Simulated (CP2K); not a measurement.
Runs of CP2K 2026.2 on NaF (Villiaumite). The structure is cubic, space group Fm-3m (No. 225). Conventional cell: a = 4.640 Å, b = 4.640 Å, c = 4.640 Å, α = 90.00°, β = 90.00°, γ = 90.00°. Around Na (site symmetry m-3m) lie 6 F at 2.32 Å. Around F (site symmetry m-3m) lie 6 Na at 2.32 Å. 

```csv
task,level,potentials or basis,EPS_DEFAULT,CUTOFF of the grids,cutoff of the non-local correlation (Ry),hirshfeld SHAPE_FUNCTION,VORONOI_RADII,gap on the mesh (eV),pressure (GPa)
single point,BEEF-vdW,"POTENTIAL_UZH Na GTH-PBE-q9, F GTH-PBE-q7; TZVP-MOLOPT-PBE-GTH basis",1.0E-10,1400 Ry,300,-,-,(c),3.9
single point,PW91,"POTENTIAL_UZH Na GTH-PBE-q9, F GTH-PBE-q7; TZVP-MOLOPT-PBE-GTH basis",1.0E-10,1400 Ry,-,-,-,6.32,2.4
single point,TASK,"POTENTIAL_UZH Na GTH-PBE-q9, F GTH-PBE-q7; TZVP-MOLOPT-PBE-GTH basis",1.0E-10,1400 Ry,-,-,-,10.00,12.5
atomic charges,PBE,"POTENTIAL_UZH Na GTH-PBE-q9, F GTH-PBE-q7; TZVP-MOLOPT-PBE-GTH basis",1.0E-9,1350 Ry,-,DENSITY,UNITY,6.28,2.6
single point,PBE,"POTENTIAL_UZH Na GTH-PBE-q9, F GTH-PBE-q7; TZVP-MOLOPT-PBE-GTH basis",1.0E-10,1400 Ry,-,-,-,6.28,2.6
single point,PBEsol,"POTENTIAL_UZH Na GTH-PBE-q9, F GTH-PBE-q7; TZVP-MOLOPT-PBE-GTH basis",1.0E-10,1400 Ry,-,-,-,(a),0.5
single point,LDA,"POTENTIAL_UZH Na GTH-PBE-q9, F GTH-PBE-q7; TZVP-MOLOPT-PBE-GTH basis",1.0E-10,1400 Ry,-,-,-,(d),-3.4
single point,vdW-DF-cx,"POTENTIAL_UZH Na GTH-PBE-q9, F GTH-PBE-q7; TZVP-MOLOPT-PBE-GTH basis",1.0E-10,1400 Ry,300,-,-,6.48,2.2
atomic charges,PBE,"POTENTIAL_UZH Na GTH-PBE-q1, F GTH-PBE-q7; TZVP-MOLOPT-PBE-GTH basis",1.0E-9,1350 Ry,-,DENSITY,UNITY,(b),-4.0
```

Alike in all rows: no spin polarisation; cell as given; k mesh 10 × 10 × 10; smearing fermi-dirac 0.05 eV.

Question: Fill in the values left out.

Answer: (a) 6.11; (b) 6.39; (c) 6.69; (d) 5.81.

Caveats: the basis of atomic orbitals isn't converged, which shifts pressures, moduli and gaps; the potentials were made for another functional, which shifts forces and pressure (some runs); the run breaks the cell's symmetry a little (some runs).

A k mesh can miss the band edges.

The runs don't all hold the same shells in valence.

Timing: 9 timed runs behind this (inputs of 2 atoms) took 39 to 93 s of wall time each (median 44 s), on one thread of Arm Neoverse V2. Of these: LDA single point, 42 s; PBEsol single point, 43 s; PBE single point, 43 s; vdW-DF-cx single point, 47 s; BEEF-vdW single point, 51 s; TASK single point, 93 s. Launch command of the longest: `OMP_NUM_THREADS=1 cp2k.psmp -i naf_scf.inp -o naf_scf.out`. The times give a sense of scale, and aren't a controlled comparison. The hosts were shared with other jobs.
